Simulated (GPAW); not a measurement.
OsO2, 6 atoms in the cell. The structure is tetragonal, space group P4_2/mnm (No. 136). The conventional cell has a = 4.500 Å, b = 4.500 Å, c = 3.184 Å, α = 90.00°, β = 90.00°, γ = 90.00°. Around Os (site symmetry mmm) lie 6 O at 1.96 to 2.01 Å. O (site symmetry m2m) has 3 Os at 1.96 to 2.01 Å as nearest neighbours. 

* Program: GPAW 26.7.0
* Task: equation of state
* Functional: PBE
* Potentials or basis: GPAW PAW data sets (gpaw-data 1.2.1)
* Cutoff: 800 eV
* Basis: pw
* k mesh: 4 × 4 × 5
* Occupations: fermi-dirac, width 0.05 eV
* Spin: no spin polarisation
* Hubbard terms: Os d U = 4 eV
* Maxiter: 150
* Eos scales: [0.94, 0.96, 0.98, 1.0, 1.02, 1.04, 1.06]

Potentials or basis: GPAW PAW data sets (gpaw-data 1.2.1), pw.

Command:

```console
$ OMP_NUM_THREADS=1 python run.py
```

Hardware: 1 thread of Arm Neoverse V1, with other jobs on the host.

**Question.** How long does it take, and how much memory?

**Answer.** Wall time 12 min on 1 thread of Arm Neoverse V1 (shared host), peak memory 0.42 GiB. Counts: scf iterations 116, plane waves 3147, bands 46, k points 21.
